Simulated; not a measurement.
# LaGe2Pd2 (I4/mmm): notebook

One crystal, LaGe2Pd2, is run at these levels: r2SCAN; tasks: relaxation of cell and atoms.

Everything below comes from runs of the program. Logs are shortened: lines on timing, memory, paths and dates and some standing lists are left out, and cuts for length are marked.

**1. The structure**

It takes space group I4/mmm (No. 139, tetragonal). The conventional cell has a = 4.390 Å, b = 4.390 Å, c = 10.104 Å, α = 90.00°, β = 90.00°, γ = 90.00°. La (site symmetry 4/mmm) is surrounded by 8 Pd at 3.35 Å and 10 Ge at 3.35 to 3.80 Å. Around Pd (site symmetry -4m2) lie 4 Ge at 2.54 Å. Ge (site symmetry 4mm) has 1 Ge at 2.51 Å and 4 Pd at 2.54 Å as nearest neighbours.

The cell is a database's computed one.

**2. Relaxation of cell and atoms, r2SCAN, target pressure 20 GPa, at which the enthalpy is minimised**

input.yaml reads:

```yaml
crystal:
  lattice:
    - [-2.1947805188, 2.1947805188, 5.0520389675]
    - [2.1947805188, -2.1947805188, 5.0520389675]
    - [2.1947805188, 2.1947805188, -5.0520389675]
  atoms:
    - { symbol: La, position: [0.0, 0.0, 0.0] }
    - { symbol: Pd, position: [0.75, 0.25, 0.5] }
    - { symbol: Pd, position: [0.25, 0.75, 0.5] }
    - { symbol: Ge, position: [0.37586796, 0.37586796, 0.0] }
    - { symbol: Ge, position: [0.62413204, 0.62413204, 0.0] }
hamiltonian:
  xc: r2scan
  pseudopotentials: { kind: paw }
kpoints:
  mp_grid: { grid: [9, 9, 9] }
scf:
  occupations: { method: fermi_dirac, width: 0.05 }
output:
  forces: true
  stress: true
  eigenvalues: true
relax:
  f_tol: 0.01
  max_steps: 40
  cell: { stress_tol: 0.05, p_target: 20.0 }
```

Potentials or basis: built-in PAW.

On the command line:

```
dft run input.yaml --threads 2 --pin off --max-ram 5632MiB --backend cpu --events-out ev --progress --plain --runs-dir out
```

Output:

```text
Warning: RAYON_NUM_THREADS=2 ignored (pool sized by the plan → 2); use --threads N
Engine: dft, aarch64-unknown-linux-gnu
Pseudopotentials: kind: paw
Pseudopotential: La, paw, valence charge 11, recommended cutoff 500 eV (meta_gga), La.paw
Pseudopotential: Pd, paw, valence charge 18, recommended cutoff 500 eV (meta_gga), Pd.paw
Pseudopotential: Ge, paw, valence charge 14, recommended cutoff 500 eV (meta_gga), Ge.paw
Functional definition: r2SCAN
  parameter k0 = 0.174
  parameter k1 = 0.065
  parameter a1 = 4.9479
  exchange = r2scan_x(k0 = k0, k1 = k1, a1 = a1)
  correlation = r2scan_c
Crystal: 5 atoms, lattice volume = 97.344 Å³
Basis set: ecut = 500 eV, 2455 PW (Γ), exchange–correlation on 180×180×180 points (64 copies of the dense FFT grid, shifted against one another)
Bands: 45, of which v1, the nominal top of the filled ones, is band 38 counted from 1 (37 counted from 0)
Symmetry: 16 space group operations
Space group: I4/mmm (ITA 139), of the structure as read, at distance tolerance 4.6e-5 Å
k-points: 75 of 729
Non-local potential: La, projectors of the file, l = 0: 3, l = 1: 2, l = 2: 2, l = 3: 3
Non-local potential: Pd, projectors of the file, l = 0: 2, l = 1: 2, l = 2: 2, l = 3: 1
Non-local potential: Ge, projectors of the file, l = 0: 2, l = 1: 2, l = 2: 3, l = 3: 1
PAW form: soft (Blöchl's): semilocal exchange-correlation on the pseudo side does not see the compensation charge
PAW frozen core: La, regenerated for the run's functional (the file was generated under x = pbe(κ = 0.804, μ = 0.2195149727645171), c = pbe(β = 0.06672455060314922))
PAW frozen core: Pd, regenerated for the run's functional (the file was generated under x = pbe(κ = 0.804, μ = 0.2195149727645171), c = pbe(β = 0.06672455060314922))
PAW frozen core: Ge, regenerated for the run's functional (the file was generated under x = pbe(κ = 0.804, μ = 0.2195149727645171), c = pbe(β = 0.06672455060314922))
PAW one-centre angular grid: La, 974 points (default); XC on 160 Gauss nodes
PAW one-centre angular grid: Pd, 590 points (default); XC on 160 Gauss nodes
PAW one-centre angular grid: Ge, 590 points (default); XC on 160 Gauss nodes
Initial density: superposition of atomic densities (neutral atoms: chi_scale 0, normalization atom), corrected by the library's trained network
Initial wavefunctions: pseudopotential atomic-orbital guess
Functional: x = r2scan, c = r2scan; τ floored in thin density (d = 2e-4 eV/Å³)
SCF iter   1: F=—  HF=-28846.409090 eV  |F-HF|=—  |Δ(HF+E_count)|=         —  Δρ=1.42e-2  dr2=3.35e-1  dr2_τ=2.92e-2  ethr=1.77e-3  ⟨swp⟩=6.0  Hψ=11920  notcnv=0  defer=1
preconditioner: auto → Kerker (q_TF=auto, 2.612 Å⁻¹)  [metal: Δε(μ)=0.033 eV  Ē_g=15.243 eV  σ=0.050 eV  W_gap=0.16  n_scr=32 (ndim 8)  ℏωp=28.4 eV  f_vac=0.000  D(μ)=2.11/eV (n_scr^D=10)]
SCF iter   2: F=—  HF=-28846.445482 eV  |F-HF|=—  |Δ(HF+E_count)|=   3.64e-2  Δρ=6.46e-3  dr2=6.23e-2  dr2_τ=4.00e-3  ethr=4.47e-4  ⟨swp⟩=3.3  Hψ=5868  notcnv=0  defer=138
SCF iter   3: F=—  HF=-28846.437252 eV  |F-HF|=—  |Δ(HF+E_count)|=   8.23e-3  Δρ=2.81e-3  dr2=2.06e-2  dr2_τ=4.33e-4  ethr=8.30e-5  ⟨swp⟩=3.8  Hψ=5538  notcnv=0  defer=139
SCF iter   4: F=—  HF=-28846.433988 eV  |F-HF|=—  |Δ(HF+E_count)|=   3.26e-3  Δρ=9.36e-4  dr2=1.03e-3  dr2_τ=5.91e-5  ethr=2.75e-5  ⟨swp⟩=3.3  Hψ=5438  notcnv=0  defer=139
SCF iter   5: F=—  HF=-28846.434041 eV  |F-HF|=—  |Δ(HF+E_count)|=   5.31e-5  Δρ=4.36e-4  dr2=3.15e-4  dr2_τ=1.76e-5  ethr=1.38e-6  ⟨swp⟩=2.2  Hψ=6034  notcnv=0  defer=141
SCF iter   6: F=—  HF=-28846.433951 eV  |F-HF|=—  |Δ(HF+E_count)|=   9.00e-5  Δρ=1.50e-4  dr2=3.50e-5  dr2_τ=9.10e-7  ethr=4.21e-7  ⟨swp⟩=2.0  Hψ=5377  notcnv=0  defer=141
SCF iter   7: F=—  HF=-28846.433966 eV  |F-HF|=—  |Δ(HF+E_count)|=   1.48e-5  Δρ=6.64e-5  dr2=1.21e-5  dr2_τ=4.59e-7  ethr=4.67e-8  ⟨swp⟩=2.0  Hψ=5880  notcnv=0  defer=141
SCF iter   8: F=—  HF=-28846.433964 eV  |F-HF|=—  |Δ(HF+E_count)|=   1.63e-6  Δρ=2.06e-5  dr2=8.67e-7  dr2_τ=5.52e-9  ethr=1.62e-8  ⟨swp⟩=2.0  Hψ=4321  notcnv=0  defer=141
SCF iter   9: F=-28846.433964 eV  HF=-28846.433964 eV  |F-HF|=2.21e-9  |Δ(HF+E_count)|=   1.45e-8  Δρ=2.83e-6  dr2=1.05e-8  dr2_τ=3.38e-10  ethr=1.33e-10  ⟨swp⟩=8.8  Hψ=17441  notcnv=0
SCF 1 converged in 9 iterations: F = -28846.433964 eV  dr2 = 1.05e-8
relax step   1: F+E_penalty+E_count = -28846.43396401 eV  Δ(F+E_penalty+E_count) = +0.000e0 eV  max|allowed force component| = 1.439e-2 eV/Å  Δτ_max = 0.0000 Å  P = +0.016 GPa  Ω = 97.344 Å³  (9 SCF iters, dr2 threshold 1.00e-7 eV, accepted)
[... 85 lines left out ...]
iter 1 solved again at ethr=5.55e-9 eV; its pass at ethr=3.10e-3 eV (dr2=4.16e-6 eV) is discarded
SCF iter   1: F=—  HF=-28845.781235 eV  |F-HF|=—  |Δ(HF+E_count)|=         —  Δρ=2.22e-6  dr2=3.78e-9  dr2_τ=1.18e-9  ethr=5.55e-9  ⟨swp⟩=4.1  Hψ=23454  notcnv=0
preconditioner: auto → Kerker (q_TF=auto, 2.669 Å⁻¹)  [metal: Δε(μ)=0.041 eV  Ē_g=15.369 eV  σ=0.050 eV  W_gap=0.20  n_scr=32 (ndim 8)  ℏωp=30.3 eV  f_vac=0.000  D(μ)=1.98/eV (n_scr^D=10)]
SCF iter   2: F=—  HF=-28845.781235 eV  |F-HF|=—  |Δ(HF+E_count)|=   1.66e-7  Δρ=1.35e-6  dr2=1.98e-9  dr2_τ=9.96e-11  ethr=5.04e-12  ⟨swp⟩=2.5  Hψ=6321  notcnv=0
SCF iter   3: F=—  HF=-28845.781235 eV  |F-HF|=—  |Δ(HF+E_count)|=  3.75e-10  Δρ=8.94e-7  dr2=1.18e-9  dr2_τ=3.38e-11  ethr=2.65e-12  ⟨swp⟩=1.7  Hψ=3488  notcnv=0
SCF iter   4: F=-28845.781235 eV  HF=-28845.781235 eV  |F-HF|=0.00e0  |Δ(HF+E_count)|=  2.84e-10  Δρ=2.54e-7  dr2=4.51e-11  dr2_τ=5.93e-12  ethr=1.00e-12  ⟨swp⟩=3.7  Hψ=15060  notcnv=0
SCF 9 converged in 4 iterations: F = -28845.781235 eV  dr2 = 4.51e-11
relax step   9: F+E_penalty+E_count = -28845.78123471 eV  Δ(F+E_penalty+E_count) = +1.927e-5 eV  max|allowed force component| = 1.282e-4 eV/Å  Δτ_max = 0.0000 Å  P = +19.999 GPa  Ω = 85.522 Å³  stress off target by 1.20e-3 GPa  SCF on the basis re-selected at this cell (its energy is not comparable with the rows above)  (4 SCF iters)
basis re-selected at this cell: Δ(F+E_penalty+E_count) = +1.927e-5 eV, ΔP = -0.000 GPa vs the last step (what re-selecting the basis moved, of the pressure what is left beyond the Pulay correction that the steps carried, after the strain that the cell walked since its last selection, with what the two solves' SCF thresholds leave and, on support functions, any second-order correction that the steps lacked; it is no measure of the basis error at this ecutwfc). This SCF's stress stands 1.20e-3 GPa from its target on what of the cell is left free (relax.cell.stress_tol is 5.00e-2 GPa) and its largest allowed force component is 1.28e-4 eV/Å (relax.f_tol is 1.00e-2 eV/Å): within both
SCF converged after 4 iterations
Free energy (F): -28845.781235 eV
Harris-Foulkes:  -28845.781235 eV  (|F-HF|=0.00e0)
Internal energy: -28845.764740 eV  (E = F + TS)
E sigma→0 (E₀):  -28845.772987 eV
Entropy (-TS):   -0.016495 eV (-3.299 meV/atom)
Fermi energy:    17.015900 eV
--- Per-component energies (eV) ---
  E_band       = -499.957825
  E_kinetic    = 1462.173521
  E_local      = -9293.785568  (includes V_loc(G=0)·N_el)
  E_nonlocal   = 1369.292341
  E_hartree    = 4049.336771
  E_xc         = -600.129794
  E_vxc        = -775.732110  (∫ρ·V_xc dr)
  E_paw        = -17051.465622  (= ΣΔE_a)
  E_vpaw       = -1411.976591  (= ΣTr[D̂ρ^β])
  E_aug_tail   = 0.000268  (compensation charges beyond the density's cutoff)
  E_vtau       = 51.396940  (kinetic-family band-sum trace: ∫τ·v_τ [+ j·A + Jᵃ·Aᵃ] dr)
  E_ewald      = -8778.179463
  E_core_change = -3.007192  (= ΣΔE_core)
  E_smearing   = -0.016495  (= −TS)
  E_closure    = 0.000000  (closes the sum)
  Σ components = -28845.781235   (vs F -28845.781235, Δ=0.00e0)
--- Forces (eV/Å), atoms counted from 1 ---
  atom   1  La     0.00000000     0.00000000    -0.00000000
  atom   2  Pd     0.00000000     0.00000000     0.00000000
  atom   3  Pd     0.00000000     0.00000000     0.00000000
  atom   4  Ge    -0.00000000     0.00000000     0.00012816
  atom   5  Ge     0.00000000     0.00000000    -0.00012816
  max |Σ_I F_I| component: 6.94e-17 eV/Å
--- Stress (GPa, compression-positive) ---
       19.998982       0.000000       0.000000
        0.000000      19.998982       0.000000
        0.000000       0.000000      19.998799
  P = ⅓ Tr σ = 19.9989 GPa (199.989 kbar)
--- Band table (eV; the first three rows and the last of 75) ---
  k-point 0: bands = ["-70.3986", "-70.3830", "-35.3636", "-35.3636", "-35.3331", "-35.3106", "-35.2605", "-35.2605", "-16.2217", "-8.1410", "-8.0183", "-8.0183", "-7.9184", "-7.9099", "-7.9041", "-7.8829", "-7.8788", "-7.8788", "-7.8120", "0.2700", "0.4565", "0.4565", "5.1046", "8.2760", "10.2934", "11.8951", "11.8951", "11.9151", "13.5722", "13.5722", "13.8662", "14.2991", "14.5165", "14.6161", "15.5219", "15.5944", "15.5944", "16.5803", "18.2350", "18.2350", "19.7323", "20.0294", "20.1757", "20.2486", "20.2486"]
  k-point 1: bands = ["-70.3977", "-70.3839", "-35.3651", "-35.3504", "-35.3317", "-35.3118", "-35.2742", "-35.2594", "-16.2157", "-8.1410", "-8.0189", "-8.0188", "-7.9181", "-7.9102", "-7.9034", "-7.8835", "-7.8798", "-7.8791", "-7.8114", "0.2786", "0.3626", "0.4200", "5.3864", "8.3176", "10.5206", "11.5670", "12.0375", "12.1478", "13.1615", "13.4416", "13.8000", "14.3477", "14.4481", "14.4673", "14.5252", "16.0365", "16.2172", "16.4310", "17.4463", "18.7155", "19.8926", "20.0414", "20.1877", "20.2186", "20.2295"]
  k-point 2: bands = ["-70.3954", "-70.3862", "-35.3689", "-35.3282", "-35.3171", "-35.3150", "-35.3087", "-35.2565", "-16.2008", "-8.1410", "-8.0209", "-8.0206", "-7.9174", "-7.9096", "-7.9015", "-7.8852", "-7.8822", "-7.8798", "-7.8100", "0.1973", "0.3006", "0.3286", "5.9424", "8.4225", "10.7591", "11.5015", "12.4197", "12.5177", "12.6189", "12.7553", "13.6171", "13.9388", "13.9778", "14.1762", "14.4902", "16.3064", "16.4277", "16.5337", "16.8480", "19.4831", "20.0755", "20.0950", "20.1238", "20.1480", "20.1549"]
  k-point 74: bands = ["-70.3982", "-70.3835", "-35.3607", "-35.3605", "-35.3326", "-35.3111", "-35.2639", "-35.2637", "-16.2140", "-8.1414", "-8.0200", "-8.0195", "-7.9237", "-7.9034", "-7.8985", "-7.8899", "-7.8781", "-7.8775", "-7.8099", "0.1131", "0.3966", "0.4785", "6.0263", "7.3679", "10.9409", "11.6990", "11.7246", "12.0082", "12.7464", "12.9589", "13.1200", "13.4217", "14.4249", "15.1233", "15.5880", "16.4166", "17.8559", "18.1993", "19.4036", "19.6718", "19.7871", "19.7900", "20.0650", "20.1619", "20.4691"]
--- Relaxed structure (7 steps of the walk, 7 accepted, 2 SCFs on fresh bases) ---
  F+E_penalty+E_count = -28845.78123471 eV   max|allowed force component| = 1.282e-4 eV/Å   (the final SCF, on the basis selected at the relaxed cell)
  cell:  # Å, volume = 85.5221 Å³
    - [-2.088761551994544, 2.088761551994544, 4.900502395587337]
    - [2.088761551994544, -2.088761551994544, 4.900502395587337]
    - [2.088761551994544, 2.088761551994544, -4.900502395587337]
  atoms:
    - { symbol: La, position: [-7.135677786147847e-20, -7.135677786147819e-20, 2.528310054118621e-34] }
    - { symbol: Pd, position: [0.75, 0.24999999999999997, 0.5] }
    - { symbol: Pd, position: [0.24999999999999997, 0.75, 0.5] }
    - { symbol: Ge, position: [0.3800334011557879, 0.3800334011557879, 8.867954779642329e-34] }
    - { symbol: Ge, position: [0.6199665988442121, 0.6199665988442121, 9.806822304127896e-34] }
```

Wall time 2.7 min (2 threads of Arm Neoverse V2, shared host); peak memory 1 GiB.

What came out:

| Property | Result |
| --- | --- |
| Free energy | -28845.7812 eV |
| Relaxed volume | 17.10 Å³/atom |
| Relaxed cell | a = 5.722 Å, b = 5.722 Å, c = 5.722 Å, α = 137.18°, β = 137.18°, γ = 62.16° |
| Space group after relaxing (to 0.05 Å) | I4/mmm (No. 139) |
| Energy change on relaxing (the enthalpy is what falls) | +130.5 meV/atom |
| Ionic steps | 9 |
| Pressure after relaxing | 20.0 GPa |
| Band gap on the k mesh | none (metal or under the smearing width) |

The path:
```csv
step,energy change (eV),largest force (eV/Å),volume (Å³)
1,0.0000,0.0144,97.34
2,0.8111,0.4155,84.35
3,0.6043,0.1661,85.87
4,0.6345,0.0724,85.61
5,0.6429,0.0134,85.54
6,0.6422,0.0002,85.54
7,0.6499,0.0001,85.54
8,0.6527,0.0001,85.52
9,0.6527,0.0001,85.52
```

Final structure:
```xyz
5
Lattice="-2.0888 2.0888 4.9005 2.0888 -2.0888 4.9005 2.0888 2.0888 -4.9005" Properties=species:S:1:pos:R:3 pbc="T T T"
La    0.0000    0.0000    0.0000
Pd    0.0000    2.0888    2.4503
Pd    2.0888    0.0000    2.4503
Ge    0.0000    0.0000    3.7247
Ge    0.0000    0.0000    6.0763
```

Caveat: the magnetic or orbital state may not be the lowest; the plane-wave basis is chosen anew once the cell has moved, so the energies of steps on either side of that aren't comparable; the PAW data sets come from PBE, with cores solved anew for the run's functional, which leaves a small shift of forces and pressure. Spin-orbit coupling is left out, which matters for the levels of La.

**3. Relaxation of cell and atoms, r2SCAN, target pressure 30 GPa, at which the enthalpy is minimised**

input.yaml: that of step 2 with these lines changed.

```diff
@@ -25,2 +25,2 @@
   max_steps: 40
-  cell: { stress_tol: 0.05, p_target: 20.0 }
+  cell: { stress_tol: 0.05, p_target: 30.0 }
```

Potentials or basis: built-in PAW.

On the command line:

```
dft run input.yaml --threads 2 --pin off --max-ram 5632MiB --backend cpu --events-out ev --progress --plain --runs-dir out
```

Run time: 2.9 min. Hardware: 2 threads of Arm Neoverse V2, shared host; peak memory 1 GiB.

It converged, with:

| Property | Result |
| --- | --- |
| Free energy | -28845.1959 eV |
| Relaxed volume | 16.35 Å³/atom |
| Relaxed cell | a = 5.654 Å, b = 5.654 Å, c = 5.654 Å, α = 137.44°, β = 137.44°, γ = 61.77° |
| Space group after relaxing (to 0.05 Å) | I4/mmm (No. 139) |
| Energy change on relaxing (the enthalpy is what falls) | +247.6 meV/atom |
| Ionic steps | 9 |
| Pressure after relaxing | 30.0 GPa |
| Band gap on the k mesh | none (metal or under the smearing width) |

The path:
```
step  energy change (eV)  largest force (eV/Å)  volume (Å³)
   1              0.0000                0.0144        97.34
   2              0.8535                0.5019        84.09
   3              1.3369                0.2995        81.20
   4              1.2366                0.1354        81.70
   5              1.2224                0.0130        81.77
   6              1.2251                0.0012        81.76
   7              1.2347                0.0013        81.76
   8              1.2381                0.0002        81.74
   9              1.2381                0.0002        81.74
```

Final structure:
```cif
data_structure
_symmetry_space_group_name_H-M 'P 1'
_symmetry_Int_Tables_number 1
_cell_length_a 5.6541
_cell_length_b 5.6541
_cell_length_c 5.6541
_cell_angle_alpha 137.436
_cell_angle_beta 137.436
_cell_angle_gamma 61.768
_cell_volume 81.74
loop_
_atom_site_label
_atom_site_type_symbol
_atom_site_fract_x
_atom_site_fract_y
_atom_site_fract_z
_atom_site_occupancy
La1 La 0.00000 0.00000 0.00000 1
Pd1 Pd 0.75000 0.25000 0.50000 1
Pd2 Pd 0.25000 0.75000 0.50000 1
Ge1 Ge 0.38136 0.38136 0.00000 1
Ge2 Ge 0.61864 0.61864 0.00000 1
```

Levels at points of the mesh, in eV from the Fermi level:
```
           k point  band 35  band 36  band 37  band 38  band 39  band 40  band 41  band 42
(0.00, 0.00, 0.00)    -1.52    -1.50    -1.50    -0.59     1.22     1.22     2.88     3.18
```

Caveat: the magnetic or orbital state may not be the lowest; the volume moved by over 15 %; the plane-wave basis is chosen anew once the cell has moved, so the energies of steps on either side of that aren't comparable; the PAW data sets come from PBE, with cores solved anew for the run's functional, which leaves a small shift of forces and pressure.
